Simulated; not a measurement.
Method: DFT PBE, scalar-relativistic, plane waves, PAW.

Plane waves to 420 eV, a k mesh through Γ of 8×8×8 on the computed 4-atom cell and Gaussian smearing (0.10 eV); no spin polarisation.

Structure with the computed forces (eV/Å) in the last three columns:

```xyz
4
Lattice="-3.0497 3.0497 4.9100 3.0497 -3.0497 4.9100 3.0497 3.0497 -4.9100" Properties=species:S:1:pos:R:3:forces:R:3 pbc="T T T" pressure_GPa=0.85
K     0.0000    3.0497    2.4259    0.0000    0.0000    0.0520
K     3.0497    0.0000    2.4259    0.0000    0.0000    0.0520
K     0.0000    0.0000    4.9545    0.0000    0.0000   -0.0740
Cd    0.0000    0.0000    0.0138    0.0000    0.0000   -0.0300
```

Stress tensor (GPa, compression positive):

```
0.86 0.00 0.00
0.00 0.86 0.00
0.00 0.00 0.82
```

Run time: the PBE single point behind this (4 atoms in its input) needed 19 s (wall time) on one thread (processor not recorded). The program was a development build.
